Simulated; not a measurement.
**TaCuN2: the effect of functional**

The system is TaCuN2.

```
Ta Cu N
1.0
     1.58863    0.91720    5.88916
    -1.58863    0.91720    5.88916
     0.00000   -1.83440    5.88916
Ta Cu N
1 1 2
Direct
  0.50000 0.50000 0.50000
  0.00000 0.00000 0.00000
  0.88100 0.88100 0.88100
  0.11900 0.11900 0.11900
```

The cell isn't the ideal one: volume scaled by 1.04.

Alike in all runs:

```yaml
Program: an electronic-structure code
Task: single point
Potentials_or_basis: built-in PAW
k_mesh: 10 × 10 × 10
Occupations: fermi-dirac, width 0.05 eV
Spin: no spin polarisation
```

```csv
functional,cutoff,gap on the mesh (eV),pressure (GPa),largest force (eV/Å)
LDA,420 eV (not typed: the program's choice for these potentials),0.93,2.9,5.49
PBEsol,420 eV (not typed: the program's choice for these potentials),0.95,7.6,5.59
r2SCAN,500 eV (not typed: the program's choice for these potentials),?,?,?
```

Question: What does the run with functional r2SCAN give?

Answer: gap on the mesh 1.33 eV; pressure 10.5 GPa; largest force 5.86 eV/Å.

Caveats: spin-orbit coupling is left out, which moves the levels of the heavy elements; the PAW data sets come from PBE, with cores solved anew for the run's functional, which leaves a small shift of forces and pressure; forces of over 1 eV/Å show positions far from the minimum, so gaps and moduli don't describe the material at rest.

A k mesh can miss the band edges.

Runs at the PBE level aren't shown here.

Wall-clock times with 4 atoms in the input: PBEsol single point, 5.8 s on 2 threads of Arm Neoverse N1; LDA single point, 10 s on 2 threads of Arm Neoverse N1; r2SCAN single point, 12 s on 2 threads of Intel Xeon at 2.7 GHz. Each time covers all that its run computed. The hosts were shared with other jobs. The program was a development build.
